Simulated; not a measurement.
GaNi₃: pressure against volume

GaNi₃, Pm-3m, a = 3.585 Å. The structure is a Materials Project entry; whether it is the stable form wasn't checked. The program: PBE, PAW, 420 eV, Γ-centred 12×12×12 mesh on 4 atoms, Gaussian smearing 0.10 eV; collinear spin, largest moment 0.3 μB. Symmetry fixes shape and atoms, so the cell is only scaled; pressure is positive in compression.

```tsv
V (Å³/atom)	P (GPa)
10.135	?
10.480	21.30
10.826	12.93
11.171	5.90
11.517	0.00
11.862	-4.96
12.208	-9.11
12.669	-13.61
```

**Question.** Take V0 = 11.517 Å³/atom, fit the third-order Birch–Murnaghan form to the other rows, and predict the missing pressure.

**Answer.** With the Eulerian strain f = ½[(V0/V)^(2/3) − 1] and y = P/[3f(1 + 2f)^(5/2)], the form is the line y = B0 + 1.5 B0 (B0′ − 4) f. Rows (f, y): 0.03246, 186.9; 0.02106, 184.6; 0.01027, 182.0; -0.00974, 178.3; -0.01905, 175.7; -0.03079, 172.7. Means f = 0.0007017, y = 180.03; Σ(Δf)² = 0.003005, ΣΔfΔy = 0.6645; the slope is their ratio. y = 179.9 + 221.1 f GPa, so B0 = 179.9 GPa and B0′ = 4 + 2 × (221.1)/(3 × 179.9) = 4.82. At V = 10.135, f = 0.04448, y = 189.73 and P = 31.33 GPa. The run gave 31.28 GPa, so the fit is 0.05 GPa too high, a small miss on the scale of the series.

Wall time of the runs with 4 atoms in the input, where recorded: PBE single point (7 runs), 26 to 34 s each; PBE cell relaxation, 92 s. They ran on one thread of Intel Xeon Platinum 8259CL (Skylake/Cascade Lake). This isn't a like-for-like benchmark. The hosts were shared, and the program was a development build.
